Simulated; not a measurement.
**Vacancy hop by nudged elastic band: Ta$_{2}$C**

input.yaml:

```yaml
crystal:
  lattice:
    - [6.16878402, 1.16e-06, 0.0]
    - [-3.084392, 5.34232367, 0.0]
    - [0.0, 0.0, 9.824292]
  atoms:
    - { symbol: Ta, position: [0.16236644, 0.32594023, 0.12361609] }
    - { symbol: Ta, position: [0.33244094, 0.16179037, 0.37587432] }
    - { symbol: C, position: [-0.00417768, -0.00834117, 0.00260589] }
    - { symbol: Ta, position: [0.16647318, 0.33325715, 0.62963443] }
    - { symbol: Ta, position: [0.33042874, 0.16990665, 0.87226167] }
    - { symbol: C, position: [0.0003605, -0.00076209, 0.50199119] }
    - { symbol: Ta, position: [0.17178831, 0.83979933, 0.1284267] }
    - { symbol: Ta, position: [0.33442483, 0.66609293, 0.37420278] }
    - { symbol: C, position: [-0.00298737, 0.49611925, -0.0027718] }
    - { symbol: Ta, position: [0.17228224, 0.8315524, 0.62720494] }
    - { symbol: Ta, position: [0.33679713, 0.66489818, 0.87220636] }
    - { symbol: C, position: [0.0068039, 0.50030695, 0.49966014] }
    - { symbol: Ta, position: [0.666634, 0.33456814, 0.12681877] }
    - { symbol: Ta, position: [0.83573168, 0.17279529, 0.37801133] }
    - { symbol: C, position: [0.49777604, -0.00404474, 0.00216916] }
    - { symbol: Ta, position: [0.65846121, 0.3214357, 0.62648604] }
    - { symbol: Ta, position: [0.82706177, 0.16370109, 0.87473812] }
    - { symbol: Ta, position: [0.66941782, 0.84122036, 0.12360894] }
    - { symbol: Ta, position: [0.83973646, 0.67394937, 0.37445491] }
    - { symbol: C, position: [0.49701372, 0.49150653, 0.00041399] }
    - { symbol: Ta, position: [0.66621231, 0.83259579, 0.62554615] }
    - { symbol: Ta, position: [0.83451144, 0.66234701, 0.87126534] }
    - { symbol: C, position: [0.49466164, 0.48960249, 0.49874779] }
kpoints:
  mp_grid: { grid: [3, 3, 2] }
magnetization:
  spin_polarized: false
scf:
  occupations: { method: cold, width: 0.15 }
hamiltonian:
  pseudopotentials: { kind: paw }
  xc: pbe
basis:
  ecutwfc: 420
neb:
  images: 5
  relax_end_points: true
  climbing: true
  f_tol: 0.1
  max_iterations: 40
  order_check: false
  final_atoms:
    - { symbol: Ta, position: [0.16236644, 0.32594023, 0.12361609] }
    - { symbol: Ta, position: [0.33244094, 0.16179037, 0.37587432] }
    - { symbol: C, position: [-0.00417768, -0.00834117, 0.00260589] }
    - { symbol: Ta, position: [0.16647318, 0.33325715, 0.62963443] }
    - { symbol: Ta, position: [0.33042874, 0.16990665, 0.87226167] }
    - { symbol: C, position: [0.49623458, -0.00133074, 0.49996264] }
    - { symbol: Ta, position: [0.17178831, 0.83979933, 0.1284267] }
    - { symbol: Ta, position: [0.33442483, 0.66609293, 0.37420278] }
    - { symbol: C, position: [-0.00298737, 0.49611925, -0.0027718] }
    - { symbol: Ta, position: [0.17228224, 0.8315524, 0.62720494] }
    - { symbol: Ta, position: [0.33679713, 0.66489818, 0.87220636] }
    - { symbol: C, position: [0.0068039, 0.50030695, 0.49966014] }
    - { symbol: Ta, position: [0.666634, 0.33456814, 0.12681877] }
    - { symbol: Ta, position: [0.83573168, 0.17279529, 0.37801133] }
    - { symbol: C, position: [0.49777604, -0.00404474, 0.00216916] }
    - { symbol: Ta, position: [0.65846121, 0.3214357, 0.62648604] }
    - { symbol: Ta, position: [0.82706177, 0.16370109, 0.87473812] }
    - { symbol: Ta, position: [0.66941782, 0.84122036, 0.12360894] }
    - { symbol: Ta, position: [0.83973646, 0.67394937, 0.37445491] }
    - { symbol: C, position: [0.49701372, 0.49150653, 0.00041399] }
    - { symbol: Ta, position: [0.66621231, 0.83259579, 0.62554615] }
    - { symbol: Ta, position: [0.83451144, 0.66234701, 0.87126534] }
    - { symbol: C, position: [0.49466164, 0.48960249, 0.49874779] }
```

Run with:

```bash
dft run input.yaml --threads 4 --pin off --max-ram 8192MiB --backend cpu --events-out ev --progress --plain --runs-dir out
```

Origin of the cell: a database entry, scaled a little.

The cell is 2×2×2 cells of Ta2C with one C taken out; atom 6 (C) hops into the empty site, 3.06 Å away before the end points are relaxed. All atoms were shaken by about 0.02 Å first.

Output (shortened):

```
SCF iter   1: F=—  HF=-160683.854459 eV  Δρ=9.34e-3  dr2=5.15e-1
SCF iter   2: F=—  HF=-160683.769385 eV  S|Δr|=    0.00e0  Δρ=4.35e-3  dr2=1.07e-1
SCF iter   3: F=—  HF=-160683.748423 eV  S|Δr|=    0.00e0  Δρ=1.38e-3  dr2=1.15e-2
[… 2 lines left out …]
SCF iter   6: F=—  HF=-160683.745797 eV  S|Δr|=    0.00e0  Δρ=2.11e-5  dr2=3.57e-6
SCF iter   7: F=—  HF=-160683.745796 eV  S|Δr|=    0.00e0  Δρ=5.99e-6  dr2=2.55e-7
SCF iter   8: F=-160683.745796 eV  HF=-160683.745796 eV  S|Δr|=    0.00e0  Δρ=1.74e-6  dr2=2.24e-8
NEB iter   1: max|band force component| = 2.024e1 eV/Å  barrier→ = 13.3063 eV  barrier← = 13.3066 eV  Δτ_max = 0.2000 Å  (60 SCF iters)
NEB iter   2: max|band force component| = 7.202e0 eV/Å  barrier→ = 7.4913 eV  barrier← = 7.4915 eV  Δτ_max = 0.1953 Å  (42 SCF iters)
NEB iter   3: max|band force component| = 3.006e0 eV/Å  barrier→ = 5.1588 eV  barrier← = 5.1591 eV  Δτ_max = 0.2000 Å  (40 SCF iters)
NEB iter   4: max|band force component| = 1.229e0 eV/Å  barrier→ = 3.8407 eV  barrier← = 3.8410 eV  Δτ_max = 0.1993 Å  (40 SCF iters)
NEB iter   5: max|band force component| = 8.278e-1 eV/Å  barrier→ = 3.7453 eV  barrier← = 3.7456 eV  Δτ_max = 0.1184 Å  (40 SCF iters)
NEB iter   6: max|band force component| = 5.069e-1 eV/Å  barrier→ = 3.5583 eV  barrier← = 3.5586 eV  Δτ_max = 0.0292 Å  (36 SCF iters)
NEB iter   7: max|band force component| = 1.055e0 eV/Å  barrier→ = 3.5251 eV  barrier← = 3.5254 eV  CI = image 2  Δτ_max = 0.0845 Å  (31 SCF iters)
NEB iter   8: max|band force component| = 2.517e-1 eV/Å  barrier→ = 3.6014 eV  barrier← = 3.6017 eV  CI = image 2  Δτ_max = 0.0216 Å  (33 SCF iters)
NEB iter   9: max|band force component| = 5.850e-2 eV/Å  barrier→ = 3.5983 eV  barrier← = 3.5986 eV  CI = image 2  Δτ_max = 0.0000 Å  (28 SCF iters)
--- NEB band (7 images, 9 band iterations, 350 SCF iterations, 51 more in tests of the images' electronic states and relaxations of end points) ---
  forward barrier  = 3.598276 eV
  backward barrier = 3.598569 eV
  lagrangian_above_aufbau_ev (what the smearing adds, to first order; not taken off the barriers): saddle image -0.011664 eV, end points -0.006890 and -0.007174 eV
  climbing image's point = of an order that was not read
  energies are F+E_penalty+E_count in eV, relative to image 0
  image     s (Å)  Δ vs image 0  max|band force component| (eV/Å)
      0    0.0000      0.000000                                 —
      1    0.7438      1.472793                          1.955e-2
  *   2    1.4875      3.598276                          3.893e-2
      3    2.1486      3.233306                          5.850e-2
      4    2.8098      3.430059                          3.547e-2
      5    3.4712      1.060649                          1.069e-2
      6    4.1327     -0.000292                                 —
```

The converged band:

```tsv
image	path over all atoms (Å)	ΔF (eV)	C x	y	z (Å)
0	0.00	0.000	0.00	-0.01	4.92
1	0.74	1.473	0.42	-0.01	4.91
2	1.49	3.598	1.06	-0.01	4.91
3	2.15	3.233	1.63	-0.01	4.91
4	2.81	3.430	2.20	-0.01	4.91
5	3.47	1.061	2.75	-0.01	4.91
6	4.13	0.000	3.09	-0.01	4.91
```

Highest image (2), forces in eV/Å:

```xyz
23
Lattice="6.169 0.000 0.000 -3.084 5.342 0.000 0.000 0.000 9.824" Properties=species:S:1:pos:R:3:forces:R:3 pbc="T T T" image=2
Ta   -0.012    1.760    1.227    0.008    0.007    0.013
Ta    1.565    1.268    3.411   -0.034   -0.010    0.003
C    -0.002   -0.009    0.003    0.021    0.000   -0.001
Ta    0.026    1.550    6.042    0.010    0.042   -0.009
Ta    1.552    0.887    8.552    0.007   -0.008    0.002
C     1.055   -0.009    4.915    0.000    0.001    0.000
Ta   -1.532    4.437    1.278    0.007    0.009   -0.003
Ta   -0.048    3.883    3.868    0.008    0.008    0.004
C    -1.531    2.677   -0.004   -0.024   -0.011    0.011
Ta   -1.520    4.056    6.419   -0.034    0.009   -0.001
Ta    0.036    3.548    8.631   -0.003   -0.021    0.008
C    -1.543    2.572    4.914    0.001    0.035   -0.024
Ta    3.120    1.776    1.199   -0.004    0.020   -0.009
Ta    4.595    1.036    3.496    0.004   -0.018    0.012
C     3.103   -0.009    0.003   -0.020    0.000    0.000
Ta    3.037    1.441    5.961    0.008   -0.008   -0.002
Ta    4.632    0.909    8.531    0.023   -0.003    0.011
Ta    1.547    4.415    1.299    0.023    0.004   -0.013
Ta    3.110    3.774    3.787    0.010   -0.042    0.010
C     1.554    2.647    0.010   -0.025    0.010   -0.010
Ta    1.510    4.288    6.334    0.004    0.019   -0.011
Ta    3.072    3.564    8.603    0.008   -0.008   -0.014
C     1.541    2.752    4.916    0.001   -0.035    0.023
```

Barrier of this path: 3.60 eV forwards, 3.60 eV backwards, after 9 band iterations.

Caveats: no moments, though an odd count or open d shells may carry them; no spin-orbit coupling, though heavy elements are present; the k mesh is coarse if the cell is a metal; a small cell with a neutral vacancy and no spin, whose shape can make like sites unlike; the cell is held at a rescaled volume, and strain moves barriers; the hop was drawn among near neighbours and need not be the easiest path; few images and a loose tolerance, and neither the top nor the ends were tested for their order; the path has more than one hump.

The run took 19 min on 4 threads of Arm Neoverse V1, with other jobs on the host, peak memory 2.8 GiB, from the program's own first density.
